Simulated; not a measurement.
A relaxation computed with an electronic-structure code, from input to last step.

```yaml
crystal:
  lattice:
    - [-2.1439825598, 2.1439825598, 6.012132771]
    - [2.1439825598, -2.1439825598, 6.012132771]
    - [2.1439825598, 2.1439825598, -6.012132771]
  atoms:
    - { symbol: Sr, position: [0.0, 0.0, 0.0] }
    - { symbol: As, position: [0.6461780774, 0.6461780774, 0.0] }
    - { symbol: As, position: [0.3538219226, 0.3538219226, 0.0] }
    - { symbol: Ru, position: [0.25, 0.75, 0.5] }
    - { symbol: Ru, position: [0.75, 0.25, 0.5] }
basis:
  ecutwfc: 420
kpoints:
  mp_grid: { grid: [12, 12, 12] }
hamiltonian:
  xc: pbe
scf:
  occupations: { method: gaussian, width: 0.1 }
output:
  forces: true
  stress: true
  eigenvalues: true
relax:
  adjacent_minimum: "off"
  f_tol: 0.01
  max_steps: 30
  cell: { stress_tol: 0.1, fix: [volume] }
```

```bash
dft run input.yaml --threads 2 --pin off --max-ram 5120MiB --backend cpu --events-out ev --progress --plain --runs-dir out
```

Level of theory: DFT PBE, scalar-relativistic, plane waves, PAW.

The volume is held at 1.1 times that of the relaxed cell.

Of 4 frames 3 are shown, positions in Å and forces in eV/Å; the SCF threshold varies from step to step. Steps run on the plane waves of an earlier cell, with a Pulay correction in the pressure. The basis is chosen afresh for the last frame, the zero of the energies, and at times for earlier ones too; energy and pressure step there, also at an unchanged geometry.

```xyz
5
Lattice="-2.1440 2.1440 6.0121 2.1440 -2.1440 6.0121 2.1440 2.1440 -6.0121" Properties=species:S:1:pos:R:3:forces:R:3 pbc="T T T" step=1 free_energy_over_end_meV_per_atom=3.89 pressure_GPa=-7.03
Sr    0.0000    0.0000    0.0000    0.0000    0.0000    0.0000
As    0.0000    0.0000    7.7698    0.0000    0.0000    0.3916
As    0.0000    0.0000    4.2544    0.0000    0.0000   -0.3916
Ru    2.1440    0.0000    3.0061    0.0000    0.0000    0.0000
Ru    0.0000    2.1440    3.0061    0.0000    0.0000    0.0000
5
Lattice="-2.1310 2.1310 6.0854 2.1310 -2.1310 6.0854 2.1310 2.1310 -6.0854" Properties=species:S:1:pos:R:3:forces:R:3 pbc="T T T" step=2 free_energy_over_end_meV_per_atom=0.36 pressure_GPa=-5.29
Sr    0.0000    0.0000    0.0000    0.0000    0.0000    0.0000
As    0.0000    0.0000    7.9078    0.0000    0.0000   -0.1425
As    0.0000    0.0000    4.2629    0.0000    0.0000    0.1425
Ru    2.1310    0.0000    3.0427    0.0000    0.0000    0.0000
Ru    0.0000    2.1310    3.0427    0.0000    0.0000    0.0000
5
Lattice="-2.1292 2.1292 6.0956 2.1292 -2.1292 6.0956 2.1292 2.1292 -6.0956" Properties=species:S:1:pos:R:3:forces:R:3 pbc="T T T" step=4 free_energy_over_end_meV_per_atom=0.00 pressure_GPa=-5.59
Sr    0.0000    0.0000    0.0000    0.0000    0.0000    0.0000
As    0.0000    0.0000    7.9102    0.0000    0.0000   -0.0075
As    0.0000    0.0000    4.2810    0.0000    0.0000    0.0075
Ru    2.1292    0.0000    3.0478    0.0000    0.0000    0.0000
Ru    0.0000    2.1292    3.0478    0.0000    0.0000    0.0000
```

Time: 100 s on 2 threads of Arm Neoverse V1, with other jobs on the host, peak memory 0.81 GiB.